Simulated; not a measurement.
A crystal relaxed with r2SCAN has space group P-3m1 (No. 164) and a = 4.409 Å, c = 7.192 Å.

```tsv
atom	site	x	y	z
Ca	1a	0.0000	0.0000	0.0000
Xx	2d	0.3333	0.6667	0.6336
As	2d	0.3333	0.6667	0.2374
```

With r2SCAN the gap is 0.77 eV and direct, at Γ. With HSE06 the gap is 0.96 eV and direct, at Γ. PBE gives a direct gap of 0.27 eV at Γ. Meshes: r2SCAN 6×6×4, HSE06 6×6×2, PBE 6×6×4.

Q: Which element is Xx?
A. Mg
B. Hg
C. Zn
D. Cd

A: D. Xx is Cd: CaCd2As2 (started from an entry of an open crystallographic database). Ca is surrounded by 6 As at 3.06 Å; Cd is surrounded by 4 As at 2.71–2.85 Å; As is surrounded by 4 Cd at 2.71–2.85 Å and 3 Ca at 3.06 Å.

No spin polarisation and no zero-point or thermal motion.

Spin-orbit coupling is left out.

The meshes of the hybrids are coarse, so their gaps aren't converged to the digits shown.
